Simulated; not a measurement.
A surface is cut from this relaxed crystal of TaRu:

```yaml
crystal:
  lattice:
    - [3.15486, 0.00000, 0.00000]
    - [0.00000, 3.15486, 0.00000]
    - [0.00000, 0.00000, 3.15486]
  atoms:
    - { symbol: Ta, position: [0.50000, 0.50000, 0.50000] }
    - { symbol: Ru, position: [0.00000, 0.00000, 0.00000] }
```

Miller indices refer to the conventional cell of Pm-3m (No. 221), a = 3.155 Å, b = 3.155 Å, c = 3.155 Å, α = 90.00°, β = 90.00°, γ = 90.00°.

The (111) slab of 11 planes, 9.1 Å thick with 15 Å of vacuum as cut; outer planes Ru (top) and Ru (bottom).

These are results of an electronic-structure code, DFT r2SCAN, scalar-relativistic, plane waves, PAW, not measurements. Settings: cutoff 500 eV, Γ-centred mesh 9×9×1 on the computed 11-atom cell, Gaussian smearing of 0.10 eV; no spin polarisation. The cell repeats along c with a dipole correction in the vacuum.

The slab isn't stoichiometric (Ta5Ru6), so its surface energy depends on the chemical potentials; it is given with the excess atoms taken from the element's standard state, a limit at which the compound may itself be unstable, so the figure can be too low. The work function read from the bulk's Fermi level differs by 0.56 eV, so the slab's middle doesn't match the bulk reference (too thin, or relaxed to another structure or magnetic state).

Results for the relaxed slab:

```json
{
  "Surface energy with the excess atoms taken from the elements": "2.24 J/m²",
  "Work function": "4.48 eV"
}
```

Relaxation lowers the energy by 0.510 J/m² a face; the largest move is 0.303 Å.

```csv
plane (bottom to top),atoms,"spacing to next, bulk (Å)",relaxed (Å),change (%)
1,Ru,0.911,0.570,-37.5
2,Ta,0.911,1.025,+12.6
3,Ru,0.911,0.778,-14.6
4,Ta,0.911,0.941,+3.3
5,Ru,0.911,0.937,+2.8
6,Ta,0.911,0.937,+2.8
7,Ru,0.911,0.941,+3.3
8,Ta,0.911,0.778,-14.6
9,Ru,0.911,1.025,+12.6
10,Ta,0.911,0.570,-37.5
11,Ru,,,
```

Spin-orbit coupling is left out, which matters for the bands of heavy elements.

Run times: 6 of the runs behind this took 8.1 s to 5.4 min of wall time each (median 30 s), on 1 to 4 threads of Arm Neoverse V2 or Intel Xeon Platinum 8488C (Sapphire Rapids), where recorded. Among them: r2SCAN single point (2 runs, 2 to 11 atoms), 12 to 43 s each on 2 threads; r2SCAN cell relaxation (2 atoms), 45 s on one thread; r2SCAN relaxation (11 atoms), 5.4 min on 2 threads. This isn't a like-for-like benchmark. Some hosts were shared, so the times are rough. The program was a development build.
